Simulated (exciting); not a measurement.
# MgSe (Fm-3m) in exciting: notebook

The runs below take MgSe through band structure, density of states, electric field gradients, with PBEsol+TS, PBEsol (libxc)+TS, PBE, WC.

Program: exciting sodium. These are calculated values, not measurements. Logs are shortened: lines on timing, memory, paths and dates and some standing lists are left out, and cuts for length are marked.

**1. The crystal as given**

It takes space group Fm-3m (No. 225, cubic). The conventional cell has a = 5.451 Å, b = 5.451 Å, c = 5.451 Å, α = 90.00°, β = 90.00°, γ = 90.00°. Se (site symmetry m-3m) is surrounded by 6 Mg at 2.73 Å. Mg (site symmetry m-3m) has 6 Se at 2.73 Å as nearest neighbours.

**2. Band structure, PBEsol+TS, spin-orbit coupling, no magnetisation**

Input file run_exciting.py:

```python
import subprocess
import xml.etree.ElementTree as ET
from ase.io import read
from ase.units import Bohr

atoms = read("MgSe.xyz")
rmt = {'Se': 2.0, 'Mg': 2.0}  # bohr
tasks = """
<groundstate do="fromscratch" ngridk="6 6 6" rgkmax="8" gmaxvr="14" lmaxapw="10" lmaxmat="10" lmaxvr="8" xctype="GGA_PBE_SOL" stype="Gaussian" swidth="0.00367493" nempty="20" ValenceRelativity="iora*" epsengy="1e-05" epspot="1e-05" maxscl="60" outputlevel="normal">
  <spin spinorb="true"/>
</groundstate>
<properties>
  <bandstructure>
    <plot1d>
      <path steps="80">
        <point coord="0 0 0" label="G"/>
        <point coord="0.5 0 0.5" label="X"/>
        <point coord="0.5 0.25 0.75" label="W"/>
        <point coord="0.375 0.375 0.75" label="K"/>
        <point coord="0 0 0" label="G"/>
        <point coord="0.5 0.5 0.5" label="L"/>
        <point coord="0.625 0.25 0.625" label="U"/>
        <point coord="0.5 0.25 0.75" label="W"/>
        <point coord="0.5 0.5 0.5" label="L"/>
        <point coord="0.375 0.375 0.75" label="K" breakafter="true"/>
        <point coord="0.625 0.25 0.625" label="U"/>
        <point coord="0.5 0 0.5" label="X"/>
      </path>
    </plot1d>
  </bandstructure>
  <TSvdW/>
</properties>
"""

root = ET.Element("input")
ET.SubElement(root, "title").text = "MgSe"
structure = ET.SubElement(root, "structure", speciespath="./", tshift="false")
crystal = ET.SubElement(structure, "crystal", scale="1.0")
for vector in atoms.cell / Bohr:
    ET.SubElement(crystal, "basevect").text = " ".join(f"{x:.12f}" for x in vector)
symbols = atoms.get_chemical_symbols()
for element in dict.fromkeys(symbols):
    species = ET.SubElement(structure, "species", speciesfile=element + ".xml", rmt=str(rmt[element]))
    for symbol, position in zip(symbols, atoms.get_scaled_positions(wrap=False)):
        if symbol == element:
            ET.SubElement(species, "atom", coord=" ".join(f"{x:.12f}" for x in position))
root.extend(ET.fromstring("<tasks>" + tasks + "</tasks>"))
ET.indent(root)
ET.ElementTree(root).write("input.xml")
subprocess.run(["exciting_smp"], check=True)
```

Input file MgSe.xyz:

```xyz
2
Lattice="0.0000000000 2.7255000000 2.7255000000 2.7255000000 0.0000000000 2.7255000000 2.7255000000 2.7255000000 0.0000000000" Properties=species:S:1:pos:R:3 pbc="T T T"
Se     2.7255000000      2.7255000000      2.7255000000
Mg     0.0000000000      0.0000000000      0.0000000000
```

Potentials or basis: all-electron LAPW+lo, shipped species files, valence relativity iora*.

On the command line:

```sh
$ OMP_NUM_THREADS=1 python run_exciting.py
```

Output:

```text
================================================================================
EXCITING SODIUM started
All units are atomic (Hartree, Bohr, etc.)
================================================================================

********************************************************************************
* Ground-state run starting from atomic densities                              *
********************************************************************************

++++++++++++++++++++++++++++++++++++++++++++++++++++++++++++++++++++++++++++++++
+ Starting initialization                                                      +
++++++++++++++++++++++++++++++++++++++++++++++++++++++++++++++++++++++++++++++++

 Lattice vectors (cartesian) :
      0.0000000000      5.1504485560      5.1504485560
      5.1504485560      0.0000000000      5.1504485560
      5.1504485560      5.1504485560      0.0000000000

 Reciprocal lattice vectors (cartesian) :
     -0.6099648641      0.6099648641      0.6099648641
      0.6099648641     -0.6099648641      0.6099648641
      0.6099648641      0.6099648641     -0.6099648641

 Unit cell volume                           :     273.2531371715
 Brillouin zone volume                      :       0.9077671203

 Species :    1 (Se)
     parameters loaded from                 :    Se.xml
     name                                   :    selenium
     nuclear charge                         :     -34.00000000
     electronic charge                      :      34.00000000
     atomic mass                            :  143935.27480000
     muffin-tin radius                      :       2.00000000
     # of radial points in muffin-tin       :     350

     atomic positions (lattice) :
       1 :   0.50000000  0.50000000  0.50000000

 Species :    2 (Mg)
     parameters loaded from                 :    Mg.xml
     name                                   :    magnesium
[... 50 lines left out ...]
     PBEsol, Phys. Rev. Lett. 100, 136406 (2008)
     Generalised gradient approximation (GGA)

 Smearing scheme                            :    Gaussian
 Smearing width                             :       0.00367493

 Using multisecant Broyden potential mixing

++++++++++++++++++++++++++++++++++++++++++++++++++++++++++++++++++++++++++++++++
+ Ending initialization                                                        +
++++++++++++++++++++++++++++++++++++++++++++++++++++++++++++++++++++++++++++++++

********************************************************************************
* Groundstate module started                                                   *
********************************************************************************
 Output level for this task is set to normal

++++++++++++++++++++++++++++++++++++++++++++++++++++++++++++++++++++++++++++++++
+ Self-consistent loop started                                                 +
++++++++++++++++++++++++++++++++++++++++++++++++++++++++++++++++++++++++++++++++
 Density and potential initialised from atomic data

++++++++++++++++++++++++++++++++++++++++++++++++++++++++++++++++++++++++++++++++
+ SCF iteration number :    1                                                  +
++++++++++++++++++++++++++++++++++++++++++++++++++++++++++++++++++++++++++++++++
 Total energy                               :     -2631.00540110
 _______________________________________________________________
 Fermi energy                               :         0.16909559
 Kinetic energy                             :      2684.70274566
 Coulomb energy                             :     -5213.21195315
 Exchange energy                            :      -100.06292580
 Correlation energy                         :        -2.43326780
 No external B-field energy in total energy
[... 678 lines left out ...]
 RMS change in effective potential (target) :  0.804505E-09  ( 0.100000E-04)
 Absolute change in total energy   (target) :  0.269065E-06  ( 0.100000E-04)
 Charge distance                   (target) :  0.455275E-09  ( 0.100000E-04)

++++++++++++++++++++++++++++++++++++++++++++++++++++++++++++++++++++++++++++++++
| Convergency criteria checked for the last 2 iterations                       +
| Convergence targets achieved. Performing final SCF iteration                 +
++++++++++++++++++++++++++++++++++++++++++++++++++++++++++++++++++++++++++++++++
 Total energy                               :     -2628.58252956
 _______________________________________________________________
 Fermi energy                               :         0.19121194
 Kinetic energy                             :      2686.47370285
 Coulomb energy                             :     -5212.61664574
 Exchange energy                            :      -100.00550604
 Correlation energy                         :        -2.43408064
 No external B-field energy in total energy
[... 22 lines left out ...]
 Estimated fundamental gap                  :         0.06012078
        valence-band maximum at    1      0.0000  0.0000  0.0000
     conduction-band minimum at   13      0.5000  0.5000  0.0000

++++++++++++++++++++++++++++++++++++++++++++++++++++++++++++++++++++++++++++++++
+ Self-consistent loop stopped                                                 +
++++++++++++++++++++++++++++++++++++++++++++++++++++++++++++++++++++++++++++++++
 STATE.OUT is written

********************************************************************************
* Groundstate module stopped                                                   *
********************************************************************************

--------------------------------------------------------------------------------
- CAUTION! Warnings have been written in file WARNING.OUT !                    -
--------------------------------------------------------------------------------
================================================================================
| EXCITING SODIUM stopped                                                      =
================================================================================
```

input.xml:

```text
<input>
  <title>MgSe</title>
  <structure speciespath="./" tshift="false">
    <crystal scale="1.0">
      <basevect>0.000000000000 5.150448555969 5.150448555969</basevect>
      <basevect>5.150448555969 0.000000000000 5.150448555969</basevect>
      <basevect>5.150448555969 5.150448555969 0.000000000000</basevect>
    </crystal>
    <species speciesfile="Se.xml" rmt="2.0">
      <atom coord="0.500000000000 0.500000000000 0.500000000000" />
    </species>
    <species speciesfile="Mg.xml" rmt="2.0">
      <atom coord="0.000000000000 0.000000000000 -0.000000000000" />
    </species>
  </structure>
  <groundstate do="fromscratch" ngridk="6 6 6" rgkmax="8" gmaxvr="14" lmaxapw="10" lmaxmat="10" lmaxvr="8" xctype="GGA_PBE_SOL" stype="Gaussian" swidth="0.00367493" nempty="20" ValenceRelativity="iora*" epsengy="1e-05" epspot="1e-05" maxscl="60" outputlevel="normal">
    <spin spinorb="true" />
  </groundstate>
  <properties>
    <bandstructure>
      <plot1d>
        <path steps="80">
          <point coord="0 0 0" label="G" />
          <point coord="0.5 0 0.5" label="X" />
          <point coord="0.5 0.25 0.75" label="W" />
          <point coord="0.375 0.375 0.75" label="K" />
          <point coord="0 0 0" label="G" />
          <point coord="0.5 0.5 0.5" label="L" />
          <point coord="0.625 0.25 0.625" label="U" />
          <point coord="0.5 0.25 0.75" label="W" />
          <point coord="0.5 0.5 0.5" label="L" />
          <point coord="0.375 0.375 0.75" label="K" breakafter="true" />
          <point coord="0.625 0.25 0.625" label="U" />
          <point coord="0.5 0 0.5" label="X" />
        </path>
      </plot1d>
    </bandstructure>
    <TSvdW />
  </properties>
</input>
```

It took 2.7 min on 1 thread of Arm Neoverse V1, shared host; peak memory 0.18 GiB.

What came out:

| Property | Result |
| --- | --- |
| Band gap on the k mesh | 1.64 eV, indirect (least direct gap 2.36 eV) |
| Band gap along the path | 1.64 eV, indirect (least direct gap 2.36 eV) |
| All electrons inside the program's atomic spheres | Se 31.31; Mg 10.26 (radii Se 2.0, Mg 2.0 bohr) |
| Dispersion energy per atom | -0.307 eV |

Levels at the corners of the path, in eV from the valence-band top:
| point | band 22 | band 23 | band 24 | band 25 | band 26 | band 27 | band 28 | band 29 | band 30 | band 31 |
| --- | --- | --- | --- | --- | --- | --- | --- | --- | --- | --- |
| Γ | -0.42 | 0.00 | 0.00 | 0.00 | 0.00 | 2.36 | 2.36 | 7.21 | 7.21 | 7.21 |
| X | -4.44 | -2.04 | -2.04 | -1.83 | -1.83 | 1.64 | 1.64 | 3.72 | 3.72 | 11.45 |
| W | -3.58 | -3.41 | -3.41 | -2.70 | -2.70 | 4.39 | 4.39 | 6.79 | 6.79 | 7.31 |
| K | -3.96 | -3.50 | -3.50 | -1.58 | -1.58 | 2.86 | 2.86 | 6.07 | 6.07 | 8.77 |
| Γ | -0.42 | 0.00 | 0.00 | 0.00 | 0.00 | 2.36 | 2.36 | 7.21 | 7.21 | 7.21 |
| L | -5.13 | -0.86 | -0.86 | -0.60 | -0.60 | 3.58 | 3.58 | 5.92 | 5.92 | 5.92 |
| U | -3.96 | -3.50 | -3.50 | -1.58 | -1.58 | 2.86 | 2.86 | 6.07 | 6.07 | 8.77 |
| W | -3.58 | -3.41 | -3.41 | -2.70 | -2.70 | 4.39 | 4.39 | 6.79 | 6.79 | 7.31 |
| L | -5.13 | -0.86 | -0.86 | -0.60 | -0.60 | 3.58 | 3.58 | 5.92 | 5.92 | 5.92 |
| K | -3.96 | -3.50 | -3.50 | -1.58 | -1.58 | 2.86 | 2.86 | 6.07 | 6.07 | 8.77 |
| U | -3.96 | -3.50 | -3.50 | -1.58 | -1.58 | 2.86 | 2.86 | 6.07 | 6.07 | 8.77 |
| X | -4.44 | -2.04 | -2.04 | -1.83 | -1.83 | 1.64 | 1.64 | 3.72 | 3.72 | 11.45 |

Caveat: total energies with spin-orbit coupling aren't reliable in this program, so none is listed and the log's shouldn't be used; the dispersion energy is computed afterwards and isn't part of the total energy. PBEsol gaps usually lie below the measured ones, often by a third to a half.

**3. Density of states, PBEsol (libxc)+TS**

Input file run_exciting.py:

```python
import subprocess
import xml.etree.ElementTree as ET
from ase.io import read
from ase.units import Bohr

atoms = read("MgSe.cif")
rmt = {'Se': 2.0, 'Mg': 2.0}  # bohr
tasks = """
<groundstate do="fromscratch" ngridk="8 8 8" rgkmax="8" gmaxvr="14" lmaxapw="10" lmaxmat="10" lmaxvr="8" stype="Methfessel-Paxton 1" swidth="0.00367493" nempty="10" ValenceRelativity="iora*" epsengy="1e-05" epspot="1e-05" maxscl="60" outputlevel="low">
  <libxc exchange="XC_GGA_X_PBE_SOL" correlation="XC_GGA_C_PBE_SOL"/>
</groundstate>
<properties>
  <dos nwdos="200" winddos="-0.4 0.4" inttype="tetra" ngrdos="100" nsmdos="0" lmirep="true"/>
  <TSvdW/>
</properties>
"""

root = ET.Element("input")
ET.SubElement(root, "title").text = "MgSe"
structure = ET.SubElement(root, "structure", speciespath="./", tshift="false")
crystal = ET.SubElement(structure, "crystal", scale="1.0")
for vector in atoms.cell / Bohr:
    ET.SubElement(crystal, "basevect").text = " ".join(f"{x:.12f}" for x in vector)
symbols = atoms.get_chemical_symbols()
for element in dict.fromkeys(symbols):
    species = ET.SubElement(structure, "species", speciesfile=element + ".xml", rmt=str(rmt[element]))
    for symbol, position in zip(symbols, atoms.get_scaled_positions(wrap=False)):
        if symbol == element:
            ET.SubElement(species, "atom", coord=" ".join(f"{x:.12f}" for x in position))
root.extend(ET.fromstring("<tasks>" + tasks + "</tasks>"))
ET.indent(root)
ET.ElementTree(root).write("input.xml")
subprocess.run(["exciting_smp"], check=True)
```

Input file MgSe.cif:

```cif
data_MgSe
_cell_length_a 3.85443906
_cell_length_b 3.85443906
_cell_length_c 3.85443906
_cell_angle_alpha 60.00000000
_cell_angle_beta 60.00000000
_cell_angle_gamma 60.00000000
_space_group_name_H-M_alt 'P1'
_space_group_name_Hall 'P 1'
_space_group_IT_number 1
loop_
_space_group_symop_operation_xyz
'x,y,z'
loop_
_atom_site_label
_atom_site_type_symbol
_atom_site_symmetry_multiplicity
_atom_site_Wyckoff_symbol
_atom_site_fract_x
_atom_site_fract_y
_atom_site_fract_z
_atom_site_occupancy
Se1 Se 1 a 0.5000000000 0.5000000000 0.5000000000 1
Mg1 Mg 1 a 0.0000000000 0.0000000000 0.0000000000 1
```

Potentials or basis: all-electron LAPW+lo, shipped species files, valence relativity iora*.

On the command line:

```sh
$ OMP_NUM_THREADS=1 python run_exciting.py
```

Run time: 1.8 min. Hardware: 1 thread of Arm Neoverse V1, shared host; peak memory 0.14 GiB.

It converged, with:

```yaml
Band_gap_on_the_k_mesh: 1.78 eV, indirect (least direct gap 2.50 eV)
Dispersion_energy_per_atom: -0.307 eV
```

Levels at points of the mesh, in eV from the valence-band top:
```csv
k point,band 10,band 11,band 12,band 13,band 14,band 15,band 16,band 17
"(0.00, 0.00, 0.00)",-12.97,0.00,0.00,0.00,2.50,7.36,7.36,7.36
"(0.50, 0.00, 0.00)",-11.84,-4.98,-0.59,-0.59,3.72,6.06,6.06,8.61
"(0.50, 0.50, 0.00)",-11.52,-4.30,-1.80,-1.80,1.78,3.86,11.64,12.12
```

States per cell in windows of 1 eV (zero at the valence-band top; states under -8 eV left out):
| from (eV) | total | Se1 p | Mg2 p | Mg2 s | Se1 d | Se1 s | Mg2 d |
| --- | --- | --- | --- | --- | --- | --- | --- |
| -8.0 | 0.00 | 0.00 | 0.00 | 0.00 | 0.00 | 0.00 | 0.00 |
| -7.0 | 0.00 | 0.00 | 0.00 | 0.00 | 0.00 | 0.00 | 0.00 |
| -6.0 | 0.00 | 0.00 | 0.00 | 0.00 | 0.00 | 0.00 | 0.00 |
| -5.0 | 0.79 | 0.20 | 0.01 | 0.05 | 0.00 | 0.01 | 0.00 |
| -4.0 | 1.16 | 0.31 | 0.02 | 0.05 | 0.00 | 0.02 | 0.00 |
| -3.0 | 1.15 | 0.36 | 0.03 | 0.02 | 0.00 | 0.01 | 0.00 |
| -2.0 | 1.75 | 0.66 | 0.04 | 0.01 | 0.00 | 0.01 | 0.01 |
| -1.0 | 1.21 | 0.54 | 0.01 | 0.00 | 0.00 | 0.00 | 0.01 |
| 0.0 | 0.00 | 0.00 | 0.00 | 0.00 | 0.00 | 0.00 | 0.00 |
| 1.0 | 0.01 | 0.00 | 0.00 | 0.00 | 0.00 | 0.00 | 0.00 |
| 2.0 | 0.17 | 0.01 | 0.00 | 0.04 | 0.01 | 0.01 | 0.00 |
| 3.0 | 0.47 | 0.03 | 0.02 | 0.08 | 0.02 | 0.02 | 0.00 |
| 4.0 | 1.52 | 0.10 | 0.07 | 0.14 | 0.06 | 0.08 | 0.02 |
| 5.0 | 0.98 | 0.07 | 0.05 | 0.03 | 0.05 | 0.02 | 0.02 |
| 6.0 | 1.47 | 0.10 | 0.13 | 0.03 | 0.08 | 0.03 | 0.02 |
| 7.0 | 1.39 | 0.14 | 0.11 | 0.02 | 0.08 | 0.02 | 0.03 |

Caveat: the dispersion energy is computed afterwards and isn't part of the total energy; the tetrahedron DOS on this energy grid can lose part of the weight of narrow d or f bands.

(Continued in part 2 of 2.)
